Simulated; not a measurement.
MnO: the effect of functional

The system is MnO.

```
CELL_PARAMETERS angstrom
0.00000 2.25317 2.25317
2.25317 0.00000 2.25317
2.25317 2.25317 0.00000
ATOMIC_POSITIONS crystal
Mn 0.00000 0.00000 0.00000
O 0.50000 0.50000 0.50000
```

The cell is a database's computed one.

The cell isn't the ideal one: volume scaled by 1.04.

Alike in all runs:

* Program: an electronic-structure code
* Task: single point
* Potentials or basis: all-electron LAPW, scalar-relativistic
* Cutoff: 315 eV (chosen from the basis error)
* Basis error allowed: 0.001 eV/atom
* k mesh: 10 × 10 × 10
* Occupations: fermi-dirac, width 0.05 eV
* Spin: collinear spin, ferromagnetic start
* Starting moments: [4.0, 0.0] μB

Q: One run gave: pressure -11.2 GPa; moment 4.82 μB. Which functional did it use?
A. PBEsol
B. LDA
C. r2SCAN

A: A.

```csv
functional,pressure (GPa),moment (μB)
LDA,-18.5,4.74
PBEsol,-11.2,4.82
r2SCAN,-5.9,5.00
```

Caveats: a cell with one magnetic atom can't hold antiferromagnetic order, which such compounds often take.

Runs at the PBE level aren't shown here.

Time and hardware: 3 timed runs behind this (inputs of 2 atoms) needed 8.4 to 29 s of wall time each, on 2 threads of Arm Neoverse N1 or Arm Neoverse V2. The hosts were shared, and the program was a development build.
